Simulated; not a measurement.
A (110) slab of TaAs (I4_1md (No. 109)), 10 planes, outer planes TaAs (top) and TaAs (bottom), with 20 atoms (Ta10As10) in a surface cell of A = 28.081 Å², as cut from the bulk:

```
CELL_PARAMETERS angstrom
4.84891 0.00000 0.00000
-2.42446 5.79113 0.00000
0.00000 0.00000 25.91006
ATOMIC_POSITIONS crystal
Ta 0.74969 0.99937 0.28946
As 0.16771 0.83543 0.28946
Ta 0.74969 0.49937 0.33625
As 0.16771 0.33543 0.33625
Ta 0.24969 0.99937 0.38303
As 0.66771 0.83543 0.38303
Ta 0.24969 0.49937 0.42982
As 0.66771 0.33543 0.42982
Ta 0.74969 0.99937 0.47661
As 0.16771 0.83543 0.47661
Ta 0.74969 0.49937 0.52339
As 0.16771 0.33543 0.52339
Ta 0.24969 0.99937 0.57018
As 0.66771 0.83543 0.57018
Ta 0.24969 0.49937 0.61697
As 0.66771 0.33543 0.61697
Ta 0.74969 0.99937 0.66375
As 0.16771 0.83543 0.66375
Ta 0.74969 0.49937 0.71054
As 0.16771 0.33543 0.71054
```

The calculation used DFT PBEsol, scalar-relativistic, plane waves, PAW. Cutoff 420 eV; k points 8×6×1 on the computed 20-atom cell (Γ-centred); Gaussian smearing, width 0.10 eV; no spin polarisation. The cell repeats along c with a dipole correction in the vacuum.

Against the same 20 atoms in the bulk, the slab as cut lies 9.065 eV higher and the relaxed slab 7.809 eV higher.

Task: Work out the surface energy before and after relaxation.

Result: The slab has two faces, so γ = (E_slab − N·E_bulk)/(2A), the mean of both. As cut: 9.065/(2 × 28.081) = 0.1614 eV/Å², and 1 eV/Å² = 16.02 J/m², so γ = 2.59 J/m². Relaxed: 7.809/(2 × 28.081) = 0.1390 eV/Å² = 2.23 J/m². Relaxation recovers 14 % of the cost of cutting.

Task: What is the ideal work of this cut, per area?

Result: Griffith's ideal work is 2γ: 5.17 J/m² if the new faces stay rigid, 4.45 J/m² if they relax. One thickness was run, 10 planes, so γ can still shift with it.

Wall time of the runs, where recorded: PBEsol single point (2 runs, 4 to 20 atoms), 17 to 94 s each; PBEsol relaxation (20 atoms), 12 min. They ran on 2 threads of Intel Xeon 6975P-C (Granite Rapids). Launch command: `dft run input.yaml --threads 2 --pin off --max-ram 5120MiB --backend cpu --events-out ev --progress --plain --runs-dir out`. The times give a sense of scale, and aren't a controlled comparison. The hosts were shared, and the program was a development build.
